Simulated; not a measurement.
The system is AlRh.

```xyz
2
Lattice="2.9773 0.0000 0.0000 0.0000 2.9773 0.0000 0.0000 0.0000 2.9773" Properties=species:S:1:pos:R:3 pbc="T T T"
Rh    1.4887    1.4887    1.4887
Al    0.0000    0.0000    0.0000
```

The cell comes from a database or a generator and needn't be the stable form of this composition.

Base run:

* Program: an electronic-structure code
* Functional: PBE
* Potentials or basis: built-in PAW
* Cutoff: 420 eV (not typed: the program's choice for these potentials)
* k mesh: 9 × 9 × 9
* Occupations: fermi-dirac, width 0.05 eV
* Spin: no spin polarisation

Its results: band gap on the k mesh none (metal or under the smearing width); pressure 4.8 GPa.

Problem. After a change of settings the same cell gave: band gap on the k mesh none (metal or under the smearing width); pressure 0.0 GPa. Which change was it?
A. functional from PBE to BLYP
B. functional from PBE to LDA
C. functional from PBE to r2SCAN; cutoff from 420 eV (not typed: the program's choice for these potentials) to 500 eV (not typed: the program's choice for these potentials)
D. k mesh from 9 × 9 × 9 to 7 × 7 × 7; spin from no spin polarisation to spin-orbit coupling, no magnetisation; potential files from those of the base run to others of the same set

Solution. C.

Caveats: the PAW data sets come from PBE, with cores solved anew for the run's functional, which leaves a small shift of forces and pressure (some runs).

Cost: 8 timed runs behind this (inputs of 2 atoms) needed 0.45 to 2.3 s of wall time each (median 0.76 s), on 2 threads of various Arm Neoverse and Intel Xeon processors. For example: PBE single point (2 runs), 0.45 to 0.49 s each; PBE band structure, 0.7 s; LDA band structure, 0.82 s; PBE band structure with spin-orbit coupling, 2.3 s. This isn't a like-for-like benchmark. The hosts were shared, and the program was a development build.
